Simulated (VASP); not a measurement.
# Si11C12 (a cell with a defect) in VASP: notebook, part 2 of 2

VASP 6.6.1.

### Step 5. Single point, PBEsol, collinear spin, ferromagnetic start

Input file INCAR:

```
SYSTEM = Si11C12
PREC     = Accurate       ! precision mode
ENCUT    = 450            ! plane-wave cutoff, eV
EDIFF    = 1E-5           ! SCF threshold, eV
ISMEAR   = 0              ! smearing method
SIGMA    = 0.03           ! smearing width, eV
LREAL    = Auto         
LASPH    = .True.         ! aspherical terms in the spheres
NELM     = 120            ! most SCF steps
ALGO     = All            ! electronic algorithm
ISIF     = 2              ! what is computed and relaxed
LWAVE    = .False.        ! write WAVECAR
LCHARG   = .False.        ! write CHGCAR
ISPIN    = 2              ! spin polarisation
MAGMOM   = 0 0 0 0 0 0 0 0 0 0 0 0.75 0.75 0.75 0 0 0 0 0 0.75 0 0 0 ! initial moments
LORBIT   = 11             ! projections on sites
GGA      = PS             ! functional
NELECT   = 93.0         
ISYM     = 0            
KPAR     = 4
```

Input file KPOINTS:

```
regular mesh
0
Gamma
  2 3 3
  0 0 0
```

Input file POSCAR:

```
Si11C12
1.0
    0.0000000000      6.5370000000      6.5370000000
    4.3580000000      0.0000000000      4.3580000000
    4.3580000000      4.3580000000      0.0000000000
Si C
11 12
Direct
    0.0000000000      0.0000000000      0.5000000000
    0.0000000000      0.5000000000      0.0000000000
    0.0000000000      0.5000000000      0.5000000000
    0.3333330000      0.0000000000      0.0000000000
    0.3333330000      0.0000000000      0.5000000000
    0.3333330000      0.5000000000      0.0000000000
    0.3333330000      0.5000000000      0.5000000000
    0.6666670000      0.0000000000      0.0000000000
    0.6666670000      0.0000000000      0.5000000000
    0.6666670000      0.5000000000      0.0000000000
    0.6666670000      0.5000000000      0.5000000000
    0.0833333333      0.1250000000      0.1250000000
    0.0833333333      0.1250000000      0.6250000000
    0.0833333333      0.6250000000      0.1250000000
    0.0833333333      0.6250000000      0.6250000000
    0.4166663333      0.1250000000      0.1250000000
    0.4166663333      0.1250000000      0.6250000000
    0.4166663333      0.6250000000      0.1250000000
    0.4166663333      0.6250000000      0.6250000000
    0.7500003333      0.1250000000      0.1250000000
    0.7500003333      0.1250000000      0.6250000000
    0.7500003333      0.6250000000      0.1250000000
    0.7500003333      0.6250000000      0.6250000000
```

On the command line:

```sh
$ cat potpaw_PBE.64/Si/POTCAR potpaw_PBE.64/C/POTCAR > POTCAR
$ mpirun -np 4 vasp_std > vasp.out
```

Run time: 2.8 min. Hardware: 4 MPI ranks of Intel Xeon 6975P-C (Granite Rapids), shared host; peak memory 0.76 GiB.

The run converged. Its results:

```
Free energy                                           : -169.3530 eV
Largest force                                         : 1.785 eV/Å
Band gap on the k mesh                                : none (metal or under the smearing width)
Net moment                                            : 1.04 μB per cell
Site moments                                          : Si -0.00, +0.01, +0.00, -0.01; C +0.04, +0.08, +0.00, +0.03, +0.02, +0.26 μB
Valence electrons inside the program's atomic spheres : Si 1.69, 1.70; C 2.40, 2.54, 2.55, 2.41
```

Forces in eV/Å, atoms in the order of the input:
```
Si   0.031  0.020 -0.104
Si   0.031 -0.104  0.020
Si   0.074 -0.004 -0.004
Si   0.189 -0.683 -0.683
Si   0.668 -0.194 -0.628
Si   0.668 -0.628 -0.193
Si   0.142 -0.185 -0.185
Si  -0.039  0.911  0.911
Si  -0.825 -0.027  0.855
Si  -0.825  0.855 -0.027
Si  -0.185  0.145  0.145
C    0.824  0.874  0.874
C   -0.894 -0.809  0.870
C   -0.894  0.870 -0.809
C   -0.028  0.024  0.024
C   -0.279  0.232  0.232
C    0.023  0.062  0.044
C    0.023  0.044  0.062
C   -0.193  0.119  0.119
C    1.030 -1.031 -1.031
C    0.094 -0.129 -0.225
C    0.094 -0.225 -0.129
C    0.270 -0.139 -0.139
```

Levels at points of the mesh, in eV from the Fermi level:
Spin up:
```csv
k point,band 44,band 45,band 46,band 47,band 48,band 49,band 50,band 51
"(0.00, 0.00, 0.00)",-1.10,-1.09,-0.21,0.47,0.56,0.68,1.65,1.68
"(0.50, 0.00, 0.00)",-1.18,-1.16,-0.86,0.49,0.50,0.68,0.69,1.67
```
Spin down:
```csv
k point,band 43,band 44,band 45,band 46,band 47,band 48,band 49,band 50
"(0.00, 0.00, 0.00)",-1.25,-1.02,-1.00,0.43,0.70,0.74,0.76,1.68
"(0.50, 0.00, 0.00)",-1.58,-1.08,-1.06,-0.07,0.68,0.71,0.72,0.80
```

Caveat: the k mesh is coarse (spacing up to 0.42 Å⁻¹), so the values aren't converged; the cell is charged against a uniform background, so pressure and absolute levels hang on convention; the PAW data sets were made with another functional, which shifts forces and pressure a little.

### Step 6. Single point, PBEsol, collinear spin, ferromagnetic start

INCAR, as its differences from that of step 5:

```diff
@@ -9,3 +9,3 @@
 NELM     = 120            ! most SCF steps
-ALGO     = All            ! electronic algorithm
+ALGO     = Normal         ! electronic algorithm
 ISIF     = 2              ! what is computed and relaxed
@@ -16,5 +16,5 @@
 LORBIT   = 11             ! projections on sites
+NUPDOWN  = 3              ! fixed moment
 GGA      = PS             ! functional
 NELECT   = 93.0         
-ISYM     = 0            
 KPAR     = 4
```

KPOINTS is that of step 5.

POSCAR is that of step 5.

Potentials or basis: VASP PAW PBE potentials, release 64 (Si, C).

On the command line:

```sh
$ cat potpaw_PBE.64/Si/POTCAR potpaw_PBE.64/C/POTCAR > POTCAR
$ mpirun -np 4 vasp_std > vasp.out
```

Run time: 2.2 min. Hardware: 4 MPI ranks of Intel Xeon 6975P-C (Granite Rapids), shared host; peak memory 0.54 GiB.

It converged, with:

| Property | Result |
| --- | --- |
| Free energy | -168.8088 eV |
| Largest force | 1.740 eV/Å |
| Net moment | 3.00 μB per cell |
| Site moments | Si -0.01, +0.01, -0.00; C +0.37, +0.36, +0.01, +0.08, +0.02, +0.31 μB |
| Valence electrons inside the program's atomic spheres | Si 1.69, 1.70; C 2.41, 2.55, 2.54 |

Forces in eV/Å, atoms in the order of the input:
```
Si  -0.104  0.126  0.096
Si  -0.104  0.096  0.126
Si  -0.081  0.103  0.103
Si   0.135 -0.789 -0.789
Si   0.809 -0.154 -0.772
Si   0.809 -0.772 -0.154
Si   0.178 -0.211 -0.211
Si  -0.128  0.876  0.876
Si  -0.768  0.026  0.789
Si  -0.768  0.789  0.026
Si  -0.153  0.136  0.136
C    0.842  0.879  0.879
C   -0.942 -0.787  0.918
C   -0.942  0.918 -0.787
C    0.015 -0.011 -0.011
C   -0.102  0.022  0.022
C   -0.024  0.078  0.121
C   -0.024  0.121  0.078
C   -0.235  0.143  0.143
C    1.010 -1.002 -1.002
C    0.139 -0.151 -0.298
C    0.139 -0.298 -0.151
C    0.300 -0.140 -0.140
```

Caveat: the k mesh is coarse (spacing up to 0.42 Å⁻¹), so the values aren't converged; the cell is charged against a uniform background, so pressure and absolute levels hang on convention; the PAW data sets were made with another functional, which shifts forces and pressure a little; the total moment is fixed, so each spin has its own Fermi level.

### Step 7. The runs side by side

| spin | fixed moment (μB) | gap on the mesh (eV) | moment (μB) | largest force (eV/Å) |
| --- | --- | --- | --- | --- |
| collinear, ferromagnetic start | - | none | 1.04 | 1.79 |
| off | - | none | - | 1.72 |
| collinear, ferromagnetic start | 3 | - | 3.00 | 1.74 |

Alike in all rows: task single point; level PBEsol; potentials or basis VASP PAW PBE potentials, release 64 (Si, C); cell as given; k mesh 2 × 3 × 3; cutoff (eV) 450; smearing gaussian 0.03 eV; the mesh is coarse, so values aren't converged.

Caveats: all runs use coarse meshes; the cell is charged against a uniform background, so pressure and absolute levels hang on convention; the PAW data sets were made with another functional, which shifts forces and pressure a little; the total moment is fixed, so each spin has its own Fermi level (some runs).

Absolute energies hang on the potentials; compare differences alone.
